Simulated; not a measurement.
## Ti3Nb under changes of volume

One of the cells (17.655 Å³/atom); the others are scaled copies at fixed shape and fractional positions:

```
Nb Ti
1.0
     4.13343    0.00000    0.00000
     0.00000    4.13343    0.00000
     0.00000    0.00000    4.13343
Nb Ti
1 3
Direct
  0.00000 0.00000 0.00000
  0.50000 0.50000 0.00000
  0.50000 0.00000 0.50000
  0.00000 0.50000 0.50000
```

The cell comes from a database or a generator and needn't be the stable form of this composition.

* Program: an electronic-structure code
* Functional: PBEsol
* Potentials or basis: all-electron LAPW, scalar-relativistic
* Cutoff: 216 eV (chosen from the basis error)
* Basis error allowed: 0.001 eV/atom
* k mesh: 7 × 7 × 7
* Occupations: fermi-dirac, width 0.05 eV
* Spin: no spin polarisation

| volume (Å³/atom) | energy over the lowest point (meV/atom) | pressure (GPa) |
| --- | --- | --- |
| 16.596 | 2.39 | 2.7 |
| 16.949 | 0.00 | -0.2 |
| 17.302 | 3.52 | -2.7 |
| 17.655 | 12.39 | -5.0 |
| 18.008 | 26.11 | -7.2 |
| 18.361 | 44.25 | -9.1 |
| 18.715 | ? | ? |

Q: What does the run at 18.715 Å³/atom give?

A: Energy over the lowest point 66.41 meV/atom; pressure -10.9 GPa.

Worked out: A Birch-Murnaghan fit of order 3 (a polynomial in V^(-2/3)) to the other rows has its minimum at 16.91 Å³/atom with B0 = V·E''(V) = 130 GPa and B' = 3.7. It gives 66.45 meV/atom at 18.715 Å³/atom, against the run's 66.41, and -dE/dV = -10.9 GPa, against -10.9.

Energies are extrapolated to zero smearing.

The runs don't all hold the same shells in valence.

Run times: 7 timed runs behind this (PBEsol single point; inputs of 4 atoms) needed 6.4 to 6.9 s of wall time each (median 6.4 s), on 2 threads of Arm Neoverse V2. Launch command: `dft run input.yaml --threads 2 --pin off --max-ram 8192MiB --backend cpu --events-out ev --progress --plain --runs-dir out`. The hosts were shared with other jobs. The program was a development build.
